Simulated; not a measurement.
# InCuSnS4: Field gradients at the nuclei

The cell is a Materials Project structure (computed, not necessarily an observed phase), taken as it stands.

```xyz
14
Lattice="-3.7476 3.7483 5.2805 3.7476 -3.7483 5.2805 3.7476 3.7483 -5.2805" Properties=species:S:1:pos:R:3 pbc="T T T"
In    3.7476    0.0000    0.0000
In    0.0000    0.0000    5.2805
Cu    3.7476   -1.8741    3.9963
Cu    0.0000    5.6224    1.2842
Sn   -1.8738    1.8741    2.6402
Sn    1.8738    1.8741    2.6402
S     0.0000    0.0345    2.6234
S     0.0000    3.7138    2.6234
S     1.8443    1.8741    5.2168
S    -1.8443    1.8741    5.2168
S     3.7476    3.7138    2.6571
S     3.7476    0.0345    2.6571
S     1.9033    1.8741    0.0636
S     5.5919    1.8741    0.0636
```

Atoms are numbered from 1 in the order listed; like atoms form one site, named after its first atom.

Method: Kohn–Sham DFT, PBE, plane waves and PAW, scalar-relativistic, 420 eV cutoff, Γ-centred 5×5×5 k-points, Fermi–Dirac smearing 0.02 eV.

Conventions: |V_zz| ≥ |V_yy| ≥ |V_xx|, η = (V_xx − V_yy)/V_zz, C_Q = eQV_zz/h. Directions are in the Cartesian axes of the cell vectors above, for the atom listed; none is given where the gradient is under 0.02 or η is above 0.95.

```json
{"site": "In", "first atom": "1", "first shell": "6 S at 2.63–2.66 Å", "V_zz (10²¹ V/m²)": "2.22", "η": "0.18", "direction of V_zz (x, y, z)": "0.00 -0.25 0.97"}
{"site": "Cu", "first atom": "3", "first shell": "4 S at 2.33 Å", "V_zz (10²¹ V/m²)": "1.31", "η": "0.78", "direction of V_zz (x, y, z)": "1.00 0.00 0.00"}
{"site": "Sn", "first atom": "5", "first shell": "6 S at 2.58–2.63 Å", "V_zz (10²¹ V/m²)": "-3.87", "η": "0.36", "direction of V_zz (x, y, z)": "0.10 0.00 1.00"}
{"site": "S7", "first atom": "7", "first shell": "1 Cu at 2.33 Å, 2 Sn at 2.63 Å, 1 In at 2.66 Å", "V_zz (10²¹ V/m²)": "-4.49", "η": "0.07", "direction of V_zz (x, y, z)": "0.00 -0.16 0.99"}
{"site": "S9", "first atom": "9", "first shell": "1 Cu at 2.33 Å, 1 Sn at 2.58 Å, 2 In at 2.63 Å", "V_zz (10²¹ V/m²)": "5.04", "η": "0.47", "direction of V_zz (x, y, z)": "0.04 0.00 1.00"}
```

Without spin–orbit coupling (the program notes it for In and Sn) the gradients can shift by some per cent, and by up to a factor of two, as the program warns. With a gap of 0.4 eV on this mesh, the gradients can still move by some per cent as the k-mesh gets denser.

Hardware: 1 thread of AMD EPYC 7R13 Processor (Zen 3) (x86_64; 4 cores open to the job, memory cap 2.5 GiB, no GPU), a shared host with a load of 1.1 a core. Wall time 76 s, CPU time 76 s, peak memory 1 GiB.
